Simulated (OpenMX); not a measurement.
BaO2:

```
Ba O
1.0
    -1.90080    1.90080    3.38930
     1.90080   -1.90080    3.38930
     1.90080    1.90080   -3.38930
Ba O
1 2
Direct
  0.00000 0.00000 0.00000
  0.60930 0.60930 0.00000
  0.39070 0.39070 0.00000
```

Base run:

* Program: OpenMX 3.8.5
* Functional: PBE
* Potentials or basis: OpenMX 2013 PBE set, Ba10.0-s3p2d2, O6.0-s2p2d1, grid cutoff 400 Ry
* k mesh: 7 × 7 × 7
* Occupations: fermi-dirac, width 0.05 eV
* Spin: no spin polarisation

Its results: band gap on the k mesh 1.68 eV, indirect (least direct gap 1.80 eV); pressure 6.1 GPa; largest force 1.609 eV/Å.

The run is repeated on the same cell with these changes: dispersion from none to D3. What comes out?

Band gap on the k mesh 1.68 eV, indirect (least direct gap 1.80 eV); pressure 4.6 GPa; largest force 1.613 eV/Å.

Dispersion adds attraction, which lowers the pressure at fixed volume and, as a term added to the energy, leaves the levels alone.

Caveats: spin-orbit coupling is left out, which moves the levels of the heavy elements; an odd mesh through Γ misses points on the zone boundary, where band edges often lie; the basis of atomic orbitals isn't converged, which shifts pressures, moduli and gaps; forces of over 1 eV/Å show positions far from the minimum, so gaps and moduli don't describe the material at rest.

Wall time of the runs with 3 atoms in the input: PBE+D3 single point, 2.2 min; PBE single point, 2.2 min. They ran on one thread of Arm Neoverse V2. Each time covers all that its run computed. The hosts were shared with other jobs, which can slow a run.
